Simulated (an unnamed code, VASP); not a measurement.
This is a calculation of HfN for the unnamed code.

Contents of input.yaml:

```yaml
crystal:
  lattice:
    - [3.1339080219, 0.0, 0.0]
    - [-1.566954011, 2.7140439601, 0.0]
    - [0.0, 0.0, 5.41676772]
  atoms:
    - { symbol: Hf, position: [0.3333333333, 0.6666666667, 0.25] }
    - { symbol: Hf, position: [0.6666666667, 0.3333333333, 0.75] }
    - { symbol: "N", position: [0.0, 0.0, 0.5] }
    - { symbol: "N", position: [0.0, 0.0, 0.0] }
hamiltonian:
  xc: pbesol
  pseudopotentials: { kind: paw }
kpoints:
  mp_grid: { grid: [10, 10, 5] }
scf:
  occupations: { method: fermi_dirac, width: 0.05 }
output:
  forces: true
  stress: true
  eigenvalues: true
```

Potentials or basis: unnamed-code PAW.

Run with:

```sh
$ dft run input.yaml --threads 1 --pin off --max-ram 3584MiB --backend cpu --events-out ev --progress --plain --runs-dir out
```

Q: Translate it to VASP 6.6.1. Potentials there: VASP PAW PBE potentials, release 64 (Hf_pv, N).

A: As run (the cutoff follows the program's own potentials):

File INCAR:

```
SYSTEM = HfN
ALGO = Normal
EDIFF = 1E-7
ENCUT = 520
GGA = PS
ISIF = 2
ISMEAR = -1
LASPH = .True.
LCHARG = .True.
LELF = .True.
LREAL = .False.
LVHAR = .True.
LWAVE = .False.
NBANDS = 23
NELM = 80
PREC = Accurate
SIGMA = 0.05
```

The input KPOINTS:

```
k-points
0
Gamma
  10 10 5
  0 0 0
```

POSCAR

```
HfN
1.0
    3.1339080219      0.0000000000      0.0000000000
   -1.5669540110      2.7140439601      0.0000000000
    0.0000000000      0.0000000000      5.4167677200
Hf N
2 2
Direct
    0.3333333333      0.6666666667      0.2500000000
    0.6666666667      0.3333333333      0.7500000000
    0.0000000000      0.0000000000      0.5000000000
    0.0000000000      0.0000000000      0.0000000000
```

Potentials or basis: VASP PAW PBE potentials, release 64 (Hf_pv, N).

The run is started by

```sh
$ cat potpaw_PBE.64/Hf_pv/POTCAR potpaw_PBE.64/N/POTCAR > POTCAR
$ mpirun -np 1 vasp_std > vasp.out
```

Both were run:

|  | VASP | unnamed code | unnamed code less VASP |
| --- | --- | --- | --- |
| gap on the k mesh at the Fermi level (eV) | none | none | - |
| pressure (GPa) | -4.5 | -2.5 | +2.03 |
| largest component of the traceless stress (GPa) | 0.50 | 0.57 | +0.070 |

A gap of «none» marks a metal or a gap that the smearing closes. With one functional, cell and mesh, what is left measures potentials, basis and numerics. The two sets of potentials don't hold the same shells in valence.

Caveats: the PAW data sets were made with another functional, which shifts forces and pressure a little (VASP); the pressure holds a Pulay correction of +0.5 GPa for the finite cutoff (unnamed code); the PAW data sets come from PBE, with cores solved anew for the run's functional, which leaves a small shift of forces and pressure (unnamed code). The runs have no spin-orbit coupling, so splittings on Hf are missing.

How long it took:

- unnamed code: 2.8 s of wall time on 1 thread of an Intel Xeon at 2.3 GHz, started by `dft run input.yaml --threads 1 --pin off --max-ram 3584MiB --backend cpu --events-out ev --progress --plain --runs-dir out`.

Each time is that of a single run on a shared host, so it is rough. A time includes anything else that the run computed. The unnamed code was a development build. These times show the scale of the cost.
